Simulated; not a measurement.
## LaF3

Computed with an electronic-structure code (plane waves, PAW, 420 eV cutoff): HSE06, scalar-relativistic, no spin polarisation, Γ-centred 6×6×6 mesh, 0.05 eV Gaussian smearing; PAW files: the program's generated set soft_2.

```yaml
crystal:
  lattice:
    - [-1.92717, 1.92717, 3.31380]
    - [1.92717, -1.92717, 3.31380]
    - [1.92717, 1.92717, -3.31380]
  atoms:
    - { symbol: La, position: [0.00000, 0.00000, 0.00000] }
    - { symbol: F, position: [0.25000, 0.75000, 0.50000] }
    - { symbol: F, position: [0.75000, 0.25000, 0.50000] }
    - { symbol: F, position: [0.50000, 0.50000, 0.00000] }
```

The chain of runs began from a cell from COD that may be a prediction, expanded in volume.

The volume is at zero pressure for this level.

The cell has space group I4/mmm (read at 0.01 Å). In it the stress is 0.02, 0.02, -0.05, 0.00, 0.00, 0.00 GPa and the largest force component 0.000 eV/Å. Each change below starts from this cell, without further relaxation. Stress is in GPa, positive in compression, in the order xx, yy, zz, yz, xz, xy; energies are counted from the cell above.

Problem. One atom was moved along a Cartesian axis, and these forces appeared. Which atom, and about how far?
```tsv
atom	Fx (eV/Å)	Fy	Fz
La1	0.304	0.000	0.136
F2	0.479	0.000	0.012
F3	-1.203	0.000	-0.019
F4	0.421	0.000	-0.129
```

Solution. Atom 3 (F) is moved by 0.20 Å along x; the energy changes by 119.1 meV per cell.

Problem. What stress follows from an engineering strain of -2 % in xy, atoms carried along?

Solution. 0.07, 0.07, -0.05, 0.00, 0.00, 0.25 GPa; the energy changes by 0.8 meV per cell. The gap on the mesh goes from 7.47 eV to 7.45 eV.
The change of the stress over the strain gives a clamped-atom stiffness of about 12.5 GPa for this component.

Spin–orbit coupling, which matters for such heavy elements, is left out. Pressures of hybrids are less tightly converged.

Time and hardware: 3 timed runs behind this (HSE06 single point; inputs of 4 atoms) took 37 s to 3.2 min of wall time each, on 4 threads of Arm Neoverse V1. Launch command: `dft run input.yaml --threads 4 --pin off --max-ram 8192MiB --backend cpu --events-out ev --progress --plain --runs-dir out`. The hosts were shared, and the program was a development build.
